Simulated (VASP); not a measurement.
Crystal: AlAs.

```
As Al
1.0
     0.00000    2.83040    2.83040
     2.83040    0.00000    2.83040
     2.83040    2.83040    0.00000
As Al
1 1
Direct
  0.75000 0.75000 0.75000
  0.00000 0.00000 0.00000
```

Base run:

| Quantity | Value |
| --- | --- |
| Program | VASP 6.6.1 |
| Functional | HSE03 |
| Potentials or basis | VASP PAW PBE potentials, release 64 (As, Al) |
| Cutoff | 520 eV |
| k mesh | 6 × 6 × 6 |
| Occupations | gaussian, width 0.02 eV |
| Spin | no spin polarisation |

Its results: band gap on the k mesh 1.93 eV, indirect (least direct gap 2.76 eV); pressure 0.9 GPa.

Q: The run is repeated on the same cell with these changes: functional from HSE03 to PBE0. What comes out?

A: Band gap on the k mesh 2.75 eV, indirect (least direct gap 3.58 eV); pressure 0.6 GPa.

Caveats: the PAW data sets were made with another functional, which shifts forces and pressure a little.

Wall-clock times with 2 atoms in the input: PBE0 band structure, 5.7 min; HSE03 band structure, 6.4 min. They ran on 4 MPI ranks of Intel Xeon 6975P-C (Granite Rapids). This isn't a like-for-like benchmark. The hosts were shared, so the times are rough.
